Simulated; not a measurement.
**BaHg: pressure up to the limit of the methods**

Aim: compress BaHg step by step, far beyond the usual range, and follow pressure and electronic structure. The runs shown use LAPW and crystal datasets. Companion runs by PAW are cited. Its runs: the reference run (LAPW); volume scaled by 1 (crystal datasets); volume scaled by 0.7 (LAPW); volume scaled by 0.65 (LAPW); volume scaled by 0.4 (LAPW and crystal datasets).

Computed with an electronic-structure code (DFT PBE, with the methods named in each step, unless a step's input says otherwise).

## (1) The system as given

The structure is cubic, space group Pm-3m (No. 221). Conventional cell: a = 4.179 Å, b = 4.179 Å, c = 4.179 Å, α = 90.00°, β = 90.00°, γ = 90.00°. Ba (site symmetry m-3m) has 8 Hg at 3.62 Å as nearest neighbours. Hg (site symmetry m-3m) has 8 Ba at 3.62 Å as nearest neighbours.

As a file:

```xyz
2
Lattice="4.1788 0.0000 0.0000 0.0000 4.1788 0.0000 0.0000 0.0000 4.1788" Properties=species:S:1:pos:R:3 pbc="T T T"
Ba    0.0000    0.0000    0.0000
Hg    2.0894    2.0894    2.0894
```

Whether this phase is the stable one at these pressures isn't tested.

Atoms are numbered in the order of the input: Ba1, Hg2.

## (2) The reference volume, LAPW

Contents of input.yaml:

```yaml
crystal:
  lattice:
    - [4.17876004, 0.0, 0.0]
    - [0.0, 4.17876004, 0.0]
    - [0.0, 0.0, 4.17876004]
  atoms:
    - { symbol: Ba, position: [0.0, 0.0, 0.0] }
    - { symbol: Hg, position: [0.5, 0.5, 0.5] }
kpoints:
  mp_grid: { grid: [9, 9, 9] }
  band_path:
    path:
      - [0.0, 0.0, 0.0]
      - [0.0, 0.5, 0.0]
      - [0.5, 0.5, 0.0]
      - [0.0, 0.0, 0.0]
      - [0.5, 0.5, 0.5]
      - [0.0, 0.5, 0.0]
      - [0.5, 0.5, 0.5]
      - [0.5, 0.5, 0.0]
    npoints: 14
scf:
  occupations: { method: fermi_dirac, width: 0.05 }
hamiltonian:
  xc: pbe
  pseudopotentials: { kind: all_electron, lapw: { basis_error: 0.001 } }
output:
  forces: true
  stress: true
  eigenvalues: true
  populations: true
```

Run with:

```console
$ dft run input.yaml --threads 1 --pin off --max-ram 2048MiB --backend cpu --events-out ev --progress --plain --runs-dir out
```

## (3) Volume scaled by 1, crystal datasets

Contents of input.yaml:

```yaml
crystal:
  lattice:
    - [4.17876004, 0.0, 0.0]
    - [0.0, 4.17876004, 0.0]
    - [0.0, 0.0, 4.17876004]
  atoms:
    - { symbol: Ba, position: [0.0, 0.0, 0.0] }
    - { symbol: Hg, position: [0.5, 0.5, 0.5] }
kpoints:
  mp_grid: { grid: [9, 9, 9] }
scf:
  occupations: { method: fermi_dirac, width: 0.05 }
hamiltonian:
  xc: pbe
  pseudopotentials: { kind: all_electron, datasets: crystal }
output:
  forces: true
  stress: true
  eigenvalues: true
  efg: { contact_densities: true }
```

## (4) Volume scaled by 0.7, LAPW

Contents of input.yaml:

```yaml
crystal:
  lattice:
    - [3.7103377618, 0.0, 0.0]
    - [0.0, 3.7103377618, 0.0]
    - [0.0, 0.0, 3.7103377618]
  atoms:
    - { symbol: Ba, position: [0.0, 0.0, 0.0] }
    - { symbol: Hg, position: [0.5, 0.5, 0.5] }
kpoints:
  mp_grid: { grid: [9, 9, 9] }
  band_path:
    path:
      - [0.0, 0.0, 0.0]
      - [0.0, 0.5, 0.0]
      - [0.5, 0.5, 0.0]
      - [0.0, 0.0, 0.0]
      - [0.5, 0.5, 0.5]
      - [0.0, 0.5, 0.0]
      - [0.5, 0.5, 0.5]
      - [0.5, 0.5, 0.0]
    npoints: 6
scf:
  occupations: { method: fermi_dirac, width: 0.05 }
hamiltonian:
  xc: pbe
  pseudopotentials: { kind: all_electron, lapw: { basis_error: 0.001 } }
output:
  forces: true
  stress: true
  eigenvalues: true
  populations: true
```

## (5) Volume scaled by 0.65, LAPW

Changes to input.yaml since step 4:

```diff
@@ -2,5 +2,5 @@
   lattice:
-    - [3.7103377618, 0.0, 0.0]
-    - [0.0, 3.7103377618, 0.0]
-    - [0.0, 0.0, 3.7103377618]
+    - [3.6198053585, 0.0, 0.0]
+    - [0.0, 3.6198053585, 0.0]
+    - [0.0, 0.0, 3.6198053585]
   atoms:
```

## (6) Volume scaled by 0.4, LAPW

Changes to input.yaml since step 5:

```diff
@@ -2,5 +2,5 @@
   lattice:
-    - [3.6198053585, 0.0, 0.0]
-    - [0.0, 3.6198053585, 0.0]
-    - [0.0, 0.0, 3.6198053585]
+    - [3.0789367225, 0.0, 0.0]
+    - [0.0, 3.0789367225, 0.0]
+    - [0.0, 0.0, 3.0789367225]
   atoms:
```

## (7) Volume scaled by 0.4, crystal datasets

Contents of input.yaml:

```yaml
crystal:
  lattice:
    - [3.0789367225, 0.0, 0.0]
    - [0.0, 3.0789367225, 0.0]
    - [0.0, 0.0, 3.0789367225]
  atoms:
    - { symbol: Ba, position: [0.0, 0.0, 0.0] }
    - { symbol: Hg, position: [0.5, 0.5, 0.5] }
kpoints:
  mp_grid: { grid: [9, 9, 9] }
scf:
  occupations: { method: fermi_dirac, width: 0.05 }
hamiltonian:
  xc: pbe
  pseudopotentials: { kind: all_electron, datasets: crystal }
output:
  forces: true
  stress: true
  eigenvalues: true
  efg: { contact_densities: true }
```

(Steps that only read results are left out.)

Before running it: what results should come out? Wanted: LAPW pressure at 0.4 of the volume; PAW pressure at 0.4 of the volume; crystal datasets pressure at 0.4 of the volume; fitted bulk modulus at zero pressure.

As calculated:

| quantity | value |
| --- | --- |
| LAPW pressure at 0.4 of the volume | 187.4 GPa |
| PAW pressure at 0.4 of the volume | 187.5 GPa |
| crystal datasets pressure at 0.4 of the volume | 187.4 GPa |
| fitted bulk modulus at zero pressure (LAPW) | 25.4 GPa |
| its pressure derivative | 4.35 |

**Reading.** At 0.4 of the starting volume LAPW gives 187 GPa. One third-order Birch-Murnaghan curve follows these points (B₀ = 25.4 GPa, B′ = 4.35, misfit at most 0.13 GPa). A fit over so wide a range leans to the high pressures, so B₀ can be off by several per cent. Where LAPW's pressure is over 3 GPa, PAW's departs from it by at most 0.1 %, at 0.4 of the volume. The ions are at rest, and the electrons smeared by 0.05 eV. Spin-orbit coupling is left out, though the cell holds Hg; in elements this heavy it can shift bands and gaps by tenths of an eV.

Timing: 14 timed runs behind this (inputs of 2 atoms) needed 1.7 to 28 s of wall time each (median 7.2 s), on one thread of Arm Neoverse V1. The hosts were shared, and the program was a development build.
